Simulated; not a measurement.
## A series in volume scale on YHg

Results calculated with an electronic-structure code, not measured. Periodic Kohn-Sham DFT of a crystal at fixed atoms, scaled to volume_scale times the given cell; pressure positive in compression, energy less spherical unpolarised free atoms, largest_vzz the field gradient of largest size among the nuclei.

The cell before it is scaled or strained (space group Pm-3m, No. 221):
```
YHg
1.0
      3.6820     0.0000     0.0000
      0.0000     3.6820     0.0000
      0.0000     0.0000     3.6820
Y Hg
1 1
Direct
  0.50000 0.50000 0.50000
  0.00000 0.00000 0.00000
```

Settings of every row: method frozen-core PAW; functional PBE; relativity scalar; k mesh 11x11x11; filling fermi-dirac; smearing width 0.05 eV; wave cutoff 420 eV; paw set soft_2.

Atom start moment: 0 on all atoms.

Limits: no spin-orbit coupling on heavy atoms.

```
row  volume scale  V (Å³/atom)  pressure (GPa)
  1        0.9405       23.474           7.995
  2          0.97        24.21           5.115
  3             1       24.959               ?
  4          1.03       25.707           0.469
  5          1.06       26.456          -1.352
```

Question: what pressure should row 3 give?

Worked fit of pressure. Take u = (V_r/V)^(2/3) − 1 with V_r = 24.959 Å³ an atom, which is twice the finite (Eulerian) strain; such expansions in the strain, on which the Birch-Murnaghan equation of state is built, carry the rest volume and the bulk modulus. The shown rows have u = 0.04174, 0.02052, -0.01949, -0.03809. Least squares give pressure = 2.6057 + 115.906 × u + 315.92 × u² GPa; a straight line predicts inner rows, each left out in turn, worse (root mean square 0.29 against 0.0055 GPa). The rows lie off it by 0.001, -0.002, 0.002, -0.001. The pressure vanishes at u = -0.0241, or V = 25.89 Å³ an atom, and there the bulk modulus at fixed shape and fractions is B = −V dP/dV = (2/3)(1 + u) dP/du = 65.5 GPa. The withheld row has u = 0, so the fit gives 2.6057 + 115.906 × (0) + 315.92 × (0)² = 2.606 GPa.

The calculation gave 2.608 GPa. The fit lies 0.002 GPa (0.021 % of the column's range) below it; its largest miss of a shown row is 0.002 GPa.

Run times: 5 timed runs behind this (inputs of 2 atoms) took 4.7 to 15 s of wall time each (median 5 s), on one thread (processor not recorded). The program was a development build.
